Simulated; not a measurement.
Debugging a breakdown of dispersion, smearing and cutoff terms of CaGe2Pd2, space group I4/mmm (unnamed code through its Python package).

`terms_cage2pd2.py`:
```python
# -*- coding: utf-8 -*-
"""Dispersion, smearing and cutoff parts of the energy of CaGe2Pd2."""

import dft as az
import numpy as np


def main():
    vectors = np.array([
        [-2.15458, 2.15458, 5.056053],
        [2.15458, -2.15458, 5.056053],
        [2.15458, 2.15458, -5.056053],
    ])
    structure = (
        az.Lattice.of(vectors)
        .atom("Ca", (0.0, 0.0, 0.0))
        .atom("Ge", (0.376214, 0.376214, 0.0))
        .atom("Ge", (0.623786, 0.623786, 0.0))
        .atom("Pd", (0.75, 0.25, 0.5))
        .atom("Pd", (0.25, 0.75, 0.5))
    )

    setup = structure.calculation()
    setup = setup.kpoints(8)
    setup = setup.occupations("fixed", width=0.1)
    with_term = setup.functional("pbesol", dispersion="d3bjatm").basis(420).cutoff_correction(570).run().report
    without = setup.functional("pbesol").basis(420).run().report
    finer = setup.functional("pbesol").basis(570).run().report
    removed = az.free_energy_without(with_term, az.EnergyTerm.DISPERSION)
    print(f"dispersion term            {with_term['components']['e_disp']:.5f} eV")
    print(f"F less dispersion          {removed:.5f} eV, run without it {without['free_energy_ev']:.5f} eV")
    print(f"F less smearing term       {az.free_energy_without(without, az.EnergyTerm.SMEARING):.5f} eV")
    print(f"estimated gain to 570 eV   {with_term['cutoff_correction']['energy_ev']:.5f} eV, found {finer['free_energy_ev'] - without['free_energy_ev']:.5f} eV")


if __name__ == "__main__":
    main()
```

```console
$ python terms_cage2pd2.py
DeckWarning: scf.occupations.width is set but nothing reads it: it is the width of a smearing, and this deck's scf.occupations.method fills the bands without one; leave width out of the next deck (a [...]
RunWarning: iter 1: σ=0 fill of 37 bands saw a band overlap (occupied 14.3428 eV > unoccupied 12.5782 eV) — on an unconverged iterate often a transient of an unconverged empty band; one that stands [...]
RunWarning: the bands overlap at the fill by count (37 filled at each k-point of a channel): the highest filled level, 14.334480 eV at k-index 57, stands 1.9576 eV over the lowest empty one, [...]
dispersion term            -1.95401 eV
F less dispersion          -24117.35603 eV, run without it -24117.35603 eV
F less smearing term       -24117.35603 eV
estimated gain to 570 eV   -0.00661 eV, found -0.00658 eV
```
(Warnings from the package without file and line, shortened, repeats left out.)

The script ran to its end, but the result can't be trusted. Why?

The fault: fixed occupations were asked for with a width. The change:

```diff
--- before
+++ after
@@ -24,3 +24,3 @@
     setup = setup.kpoints(8)
-    setup = setup.occupations("fixed", width=0.1)
+    setup = setup.occupations("Fermi-Dirac", width=0.1)
     with_term = setup.functional("pbesol", dispersion="d3bjatm").basis(420).cutoff_correction(570).run().report
```

With that change:

Running `python terms_cage2pd2.py` prints:
```text
dispersion term            -1.95401 eV
F less dispersion          -24117.78638 eV, run without it -24117.78638 eV
F less smearing term       -24117.69834 eV
estimated gain to 570 eV   -0.00660 eV, found -0.00657 eV
```

What to keep in mind:
- Total energies depend on the potentials; only differences at equal settings carry meaning. A total without «per atom» is that of the whole cell that was run.
- The run is spin-unpolarised.
- Dispersion corrections can be off by several per cent in the lattices of metals, and by several GPa in the pressure at a fixed cell.
- This cell is a computed structure, which may not be the phase found in nature.
- Wall time of the script: 36 s on 1 thread of Arm Neoverse V2, on a shared host, peak memory 0.64 GiB.
